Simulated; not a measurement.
Level of theory: DFT PBE, scalar-relativistic, plane waves, PAW. All cells share a 420 eV cutoff and Γ-centred k meshes spaced at most about 0.3 Å⁻¹ (2π included). No spin polarisation.

Each guess is relaxed in cell and atoms at zero pressure, on a coarse mesh first where it starts far from rest and then on a converged one. The steps can't lower the symmetry of the start, but it can rise. Energies are static (0 K, no zero-point motion).

Two unrelaxed guesses for SiO₂:

A.

```
Si O
1.0
     8.84618    0.00000    0.00000
     0.00000    2.66277    0.00000
     0.00000    0.00000    3.61891
Si O
4 8
Direct
  0.63460 0.25000 0.97800
  0.86540 0.75000 0.47800
  0.13460 0.25000 0.52200
  0.36540 0.75000 0.02200
  0.80810 0.25000 0.19980
  0.69190 0.75000 0.69980
  0.30810 0.25000 0.30020
  0.19190 0.75000 0.80020
  0.44840 0.25000 0.77120
  0.05160 0.75000 0.27120
  0.94840 0.25000 0.72880
  0.55160 0.75000 0.22880
```

B.

```
Si O
1.0
     5.18714    0.00000    0.00000
    -2.59357    4.49219    0.00000
     0.00000    0.00000    5.68000
Si O
3 6
Cartesian
  -1.2968 2.2461 0.0000
  1.2968 2.2461 1.8933
  2.5936 0.0000 3.7867
  2.5936 2.5961 0.9467
  0.0000 2.3363 0.9467
  3.5451 0.9480 4.7333
  -0.5702 3.3240 4.7333
  1.6421 0.9480 2.8400
  0.5702 3.3240 2.8400
```

Question: Do they relax into the same structure? If not, which is lower?

Answer: No. B ends lower, by 231 meV/atom. A: Pnma at 7.1 Å³/atom → Pnma at 8.7 Å³/atom; B: P3_112 at 14.7 Å³/atom → P6_422 at 14.0 Å³/atom. Counting O atoms around Si (those within 1.25 times the shortest such distance or 1.15 times the sum of covalent radii), the end of A has Si 6 and the end of B has Si 4. End of A. Conventional cell: a = 8.767 Å, b = 2.693 Å, c = 4.425 Å. Around Si lie 6 O at 1.78–1.86 Å; O on its first site is surrounded by 3 Si at 1.79–1.80 Å; around O on its second site lie 3 Si at 1.78–1.86 Å. End of B. Conventional cell: a = 5.106 Å, c = 5.585 Å. Si is surrounded by 4 O at 1.62 Å; O is surrounded by 2 Si at 1.62 Å.

Ends held by symmetry can be saddle points. Neither end is the lowest form computed: that has space group I-42d (No. 122), is reached from a cell as deposited in COD and lies 14 meV/atom below the better end. Some structure types and database cells were kept out of the candidates from the start, so a known form may be missing.
